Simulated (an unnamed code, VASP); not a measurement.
## Two plane-wave programs on BaO

```
CELL_PARAMETERS angstrom
3.81293 0.00000 0.00000
-1.90646 3.30209 0.00000
0.00000 0.00000 6.64335
ATOMIC_POSITIONS crystal
Ba 0.33333 0.66667 0.25000
Ba 0.66667 0.33333 0.75000
O 0.00000 0.00000 0.50000
O 0.00000 0.00000 0.00000
```

The cell comes from a database or a generator and needn't be the stable form of this composition.

Alike in both runs: functional PBE; k mesh 9 × 9 × 4; occupations gaussian, width 0.02 eV; no spin polarisation.

The unnamed code relaxed the structure, and its values are those at the end. VASP's run is a single point on that final structure, the one shown.

|  | VASP | unnamed code |
| --- | --- | --- |
| version | VASP 6.6.1 | unnamed code |
| potentials or method | VASP PAW PBE potentials, release 64 (Ba_sv, O) | scalar-relativistic, plane waves, PAW |
| plane-wave cutoff (eV) | 520 | 420 |
| valence electrons in the cell | 32 | 32 |

```csv
,VASP,unnamed code,unnamed code less VASP
gap on the k mesh at the Fermi level (eV),2.42,2.56,+0.137
least direct gap on the mesh (eV),2.51,2.61,+0.109
pressure (GPa),1.7,0.0,-1.72
```

Caveats: spin-orbit coupling is left out, which moves the levels of the heavy elements; an odd mesh through Γ misses points on the zone boundary, where band edges often lie.

Time and hardware:

|  | unnamed code | VASP |
| --- | --- | --- |
| wall time | 13 s | not given |
| run on | 1 thread | 1 core |
| processor | Arm Neoverse V2 | Intel Xeon 6975P-C (Granite Rapids) |
| launch command | `dft run input.yaml --threads 1 --pin off --max-ram 2560MiB --backend cpu --events-out ev --progress --plain --runs-dir out` | `mpirun -np 1 vasp_std > vasp.out` |

Each time is that of a single run on a host shared with other jobs, which can slow it. The unnamed code's time covers its whole relaxation, of 4 steps. The unnamed code was a development build. These times show the scale of the cost.
